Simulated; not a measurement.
# GeH₄ on several surfaces: where does it stick?

Plane-wave DFT, PBE+D3(BJ), scalar-relativistic PAW potentials, cutoff 420 eV, no spin-orbit coupling; no spin polarisation. One GeH₄ on the relaxed slab of each surface, relaxed from 2 to 3 starts; the lowest end is kept. E_ads counts from the clean slab and the free molecule, negative is bound, no zero-point or thermal terms.

| surface | area per molecule (Å²) | slab thickness (Å) |
| --- | --- | --- |
| ZnO (P6_3mc)(100), top plane ZnO | 34 | 6.6 |
| WC (P-6m2)(100), top plane W | 33 | 5.9 |
| Cu (Fm-3m)(100), top plane Cu | 25 | 5.3 |
| BN (P6_3/mmc)(001), top plane BN | 49 | 3.3 |

Question: Order the surfaces by binding, and say what becomes of the molecule.

Answer:
| surface | E_ads (eV) | ends as | lowest atom over the slab (Å) |
| --- | --- | --- | --- |
| WC (P-6m2)(100), top plane W | -6.00 | GeH₂ + H + H | 1.25 |
| Cu (Fm-3m)(100), top plane Cu | -0.80 | one piece | 1.60 |
| ZnO (P6_3mc)(100), top plane ZnO | -0.50 | one piece | 1.56 |
| BN (P6_3/mmc)(001), top plane BN | -0.23 | one piece | 2.90 |

Question: What does that mean for selective growth or etching at 500 K?

Answer: Where it stays in one piece the residence time is τ = 10⁻¹³ s × exp(−E_ads/k_BT): Cu (Fm-3m)(100), top plane Cu 10^-5 s, ZnO (P6_3mc)(100), top plane ZnO 10^-8 s, BN (P6_3/mmc)(001), top plane BN 10^-11 s. Where it came apart without a barrier in the relaxation, the energy is that of a reaction, and the way back is recombination. The spread of 5.77 eV between the strongest and the weakest surface is 134 k_BT, which favours WC (P-6m2)(100), top plane W. Selectivity in a process also hangs on barriers, coverage, defects and the groups that really cover the surface; few starts were tried, so lower ends can exist.

Spin-orbit coupling, left out, matters for the members with heavy elements. Slabs are thin, meshes coarse (errors of a tenth or two of an eV), and their faces ideal or simply closed, not reconstructed as in a reactor.

Cost: about 550 core-minutes for the runs cited, on Intel Xeon Platinum 8259CL (Skylake/Cascade Lake), Intel Xeon Processor @ 2.50GHz (Skylake/Cascade Lake), Intel Xeon 6975P-C (Granite Rapids) and other processors (shared hosts).